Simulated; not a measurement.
## Two inputs for RbTi2P3O12

This input was run with an electronic-structure code:

```yaml
crystal:
  lattice:
    - [4.2195170216, 2.4361392883, 7.9343918759]
    - [-4.2195170216, 2.4361392883, 7.9343918759]
    - [0.0, -4.8722785765, 7.9343918759]
  atoms:
    - { symbol: Rb, position: [0.0, 0.0, 0.0] }
    - { symbol: Rb, position: [0.5, 0.5, 0.5] }
    - { symbol: Ti, position: [0.849157, 0.849157, 0.849157] }
    - { symbol: Ti, position: [0.650843, 0.650843, 0.650843] }
    - { symbol: Ti, position: [0.150843, 0.150843, 0.150843] }
    - { symbol: Ti, position: [0.349157, 0.349157, 0.349157] }
    - { symbol: P, position: [0.029847, 0.75, 0.470153] }
    - { symbol: P, position: [0.75, 0.470153, 0.029847] }
    - { symbol: P, position: [0.470153, 0.029847, 0.75] }
    - { symbol: P, position: [0.970153, 0.25, 0.529847] }
    - { symbol: P, position: [0.25, 0.529847, 0.970153] }
    - { symbol: P, position: [0.529847, 0.970153, 0.25] }
    - { symbol: O, position: [0.652284, 0.011826, 0.73856] }
    - { symbol: O, position: [0.011826, 0.73856, 0.652284] }
    - { symbol: O, position: [0.73856, 0.652284, 0.011826] }
    - { symbol: O, position: [0.76144, 0.488174, 0.847716] }
    - { symbol: O, position: [0.488174, 0.847716, 0.76144] }
    - { symbol: O, position: [0.847716, 0.76144, 0.488174] }
    - { symbol: O, position: [0.347716, 0.988174, 0.26144] }
    - { symbol: O, position: [0.988174, 0.26144, 0.347716] }
    - { symbol: O, position: [0.26144, 0.347716, 0.988174] }
    - { symbol: O, position: [0.23856, 0.511826, 0.152284] }
    - { symbol: O, position: [0.511826, 0.152284, 0.23856] }
    - { symbol: O, position: [0.152284, 0.23856, 0.511826] }
    - { symbol: O, position: [0.929644, 0.068315, 0.697708] }
    - { symbol: O, position: [0.697708, 0.929644, 0.068315] }
    - { symbol: O, position: [0.068315, 0.697708, 0.929644] }
    - { symbol: O, position: [0.431685, 0.570356, 0.802292] }
    - { symbol: O, position: [0.802292, 0.431685, 0.570356] }
    - { symbol: O, position: [0.570356, 0.802292, 0.431685] }
    - { symbol: O, position: [0.070356, 0.931685, 0.302292] }
    - { symbol: O, position: [0.302292, 0.070356, 0.931685] }
    - { symbol: O, position: [0.931685, 0.302292, 0.070356] }
    - { symbol: O, position: [0.568315, 0.429644, 0.197708] }
    - { symbol: O, position: [0.197708, 0.568315, 0.429644] }
    - { symbol: O, position: [0.429644, 0.197708, 0.568315] }
kpoints:
  mp_grid: { grid: [3, 3, 3] }
scf:
  occupations: { method: fermi_dirac, width: 0.02 }
  initial_density: { chi_scale: 0.1 }
hamiltonian:
  xc: pbe
  pseudopotentials: { kind: paw }
output:
  forces: true
  stress: true
  populations: true
  efg:
    quadrupole_moments_barn: { Rb: 0.1335, Ti: 0.247, O: -0.02558 }
    contact_densities: true
total_charge: 1
```

It converged. Of its output the block on the nuclei alone is shown, without the SCF iterations, energies, forces and stress (one atom of each set):

```
--- PAW observables at the nuclei: V_zz in 10²¹ V/m², potentials from the cell's mean, atoms counted from 1 ---
  atom   1  Rb V_zz =    -6.865339   η = 0.0000   by run symmetry: allowed   C_q = -22.1614 MHz
            electrostatic potential = -5305.956729 V   contact ρ = 361968.499319 e/Å³
  atom   3  Ti V_zz =    -0.670985   η = 0.0000   by run symmetry: allowed   C_q = -4.0074 MHz
            electrostatic potential = -2521.703370 V   contact ρ = 56791.608846 e/Å³
  atom   7  P  V_zz =    -0.756564   η = 0.9459   by run symmetry: allowed
            electrostatic potential = -1488.301896 V   contact ρ = 16006.876338 e/Å³
  atom  13  O  V_zz =    +9.081183   η = 0.0847   by run symmetry: allowed   C_q = -5.6169 MHz
            electrostatic potential = -619.932135 V   contact ρ = 2156.471062 e/Å³
  atom  25  O  V_zz =    +9.371474   η = 0.1362   by run symmetry: allowed   C_q = -5.7965 MHz
            electrostatic potential = -619.906483 V   contact ρ = 2156.077370 e/Å³
```

**Question.** Can these gradients be trusted, and how do they compare with a run on standard settings?

**Answer.** Only as results of these settings. Against the standard input the change is `total_charge`: not typed → 1; `scf.initial_density.chi_scale`: not typed → 0.1. A site carries the number of its first atom; V_zz in 10²¹ V/m².

```json
{"site": "Rb", "V_zz standard": "-7.25", "η standard": "0.00", "V_zz here": "-6.87", "η here": "0.00"}
{"site": "Ti", "V_zz standard": "-0.63", "η standard": "0.00", "V_zz here": "-0.67", "η here": "0.00"}
{"site": "P", "V_zz standard": "-0.76", "η standard": "0.97", "V_zz here": "-0.76", "η here": "0.95"}
{"site": "O13", "V_zz standard": "9.60", "η standard": "0.10", "V_zz here": "9.08", "η here": "0.08"}
{"site": "O25", "V_zz standard": "9.99", "η standard": "0.07", "V_zz here": "9.37", "η here": "0.14"}
```

The largest change of V_zz is on O25, from 9.99 to 9.37. In per cent, |V_zz| changes by -5 on Rb, -6 to -5 on O (all sites that start above 2). The changed cell holds a charge of +1 on a uniform background, so it isn't the neutral crystal. It has an odd number of electrons and no spin polarisation, so the extra carrier is shared by both spins and spread out, where a real one carries spin and can localise. The gap no longer holds the Fermi energy in the changed run, so its gradients also hang on the k-mesh and the smearing. SCF iterations: 8 and 12.

On the reference run: Without spin–orbit coupling (the program notes it for Rb) the gradients can shift by some per cent, and by up to a factor of two, as the program warns.

Timing: of two timed runs behind this (inputs of 36 atoms), the shorter needed 36 s of wall time and the longer 40 s, on one thread of Intel Xeon 6975P-C (Granite Rapids). Launch command: `dft run input.yaml --threads 1 --pin off --max-ram 2560MiB --backend cpu --events-out ev --progress --plain --runs-dir out`. The hosts were shared with other jobs. The program was a development build.
